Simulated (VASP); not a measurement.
Crystal: TaO2.

```
Ta O
1.0
     5.00715    0.00000    0.00000
     0.00000    5.00715    0.00000
     0.00000    0.00000    2.87610
Ta O
2 4
Direct
  0.50000 0.50000 0.00000
  0.00000 0.00000 0.50000
  0.78528 0.78528 0.00000
  0.21472 0.21472 0.00000
  0.28528 0.71472 0.50000
  0.71472 0.28528 0.50000
```

The cell comes from a database or a generator and needn't be the stable form of this composition.

```yaml
Program: VASP 6.6.1
Task: single point
Functional: PBEsol
Potentials_or_basis: VASP PAW PBE potentials, release 64 (Ta_pv, O)
Cutoff: 520 eV
k_mesh: 6 × 6 × 9
Occupations: fermi-dirac, width 0.05 eV
Spin: no spin polarisation
```

On this cell: pressure -7.8 GPa; largest force 0.337 eV/Å; band gap on the k mesh none (metal or under the smearing width).

The same run follows on a disturbed copy (atoms moved at random, drawn with an rms of 0.05 Å):

```
CELL_PARAMETERS angstrom
5.00715 0.00000 0.00000
0.00000 5.00715 0.00000
0.00000 0.00000 2.87610
ATOMIC_POSITIONS crystal
Ta 0.49116 0.49973 0.99949
Ta 0.00750 0.00499 0.50280
O 0.78559 0.77930 0.99322
O 0.21989 0.22197 0.98581
O 0.27969 0.71993 0.50776
O 0.71224 0.27946 0.48771
```

Q: What does the disturbed cell give?

A: The energy (extrapolated to zero smearing) moves by +27.0 meV/atom; pressure -7.3 GPa; largest force 1.756 eV/Å; band gap on the k mesh none (metal or under the smearing width).

Forces on the atoms (eV/Å):
```
Ta   1.673  0.525  0.093
Ta  -1.635 -0.584 -0.238
O    0.533  0.697  0.014
O   -0.769 -0.694  0.246
O    0.602 -0.502 -0.321
O   -0.405  0.558  0.206
```

Stress tensor (GPa, compression positive):
```
-6.74  0.56  1.36
 0.56 -6.71 -0.28
 1.36 -0.28 -8.58
```

Caveats: the PAW data sets were made with another functional, which shifts forces and pressure a little.

Of two timed runs behind this (PBEsol single point; inputs of 6 atoms), the shorter took 32 s of wall time and the longer 1.7 min, on 2 MPI ranks of Intel Xeon 6975P-C (Granite Rapids). Launch command: `mpirun -np 2 vasp_std > vasp.out`. The hosts were shared with other jobs, which can slow a run.
